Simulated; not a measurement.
**Energy landscape near a NbN structure**

Level of theory: DFT PBEsol, scalar-relativistic, plane waves, PAW.

Settings: cutoff 420 eV, Γ-centred mesh 15×15×8 on the computed 4-atom cell, Gaussian smearing of 0.10 eV; no spin polarisation.

Reference cell:

```yaml
crystal:
  lattice:
    - [2.96700, 0.00000, 0.00000]
    - [-1.48350, 2.56950, 0.00000]
    - [0.00000, 0.00000, 5.53800]
  atoms:
    - { symbol: Nb, position: [0.33333, 0.66667, 0.25000] }
    - { symbol: Nb, position: [0.66667, 0.33333, 0.75000] }
    - { symbol: N, position: [0.00000, 0.00000, 0.00000] }
    - { symbol: N, position: [0.00000, 0.00000, 0.50000] }
```

Each variant moves atoms of this cell by the vectors given, if any (Å), and then applies a symmetric strain (tensor components, Cartesian axes). The reference cell isn't relaxed at this level. Energies are per atom at zero smearing, counted from the lowest variant. Pressure is positive in compression.

1. no strain; moves: N3 (0.225, 0.000, 0.000)
2. no strain; moves: Nb1 (0.205, -0.092, 0.013)
3. strain (xx yy zz yz xz xy, %) -0.06 -0.06 -9.06 0.00 0.00 0.00; moves: N3 (0.000, 0.000, -0.141); N4 (0.000, 0.000, 0.141)

```csv
variant,ΔE (meV/atom),P (GPa),largest force (eV/Å),space group
1,9.4,-0.04,2.49,C2
2,0.0,-0.29,2.04,P1
3,250.9,40.71,4.33,P-6m2
```

This form isn't the usual stable structure of the compound.

Cost: 3 timed runs behind this (PBEsol single point; inputs of 4 atoms) took 5.9 to 34 s of wall time each, on one thread (processor not recorded). Launch command: `dft run input.yaml --threads 1 --pin off --max-ram 1331MiB --backend cpu --events-out ev --progress --plain --runs-dir out`. The program was a development build.
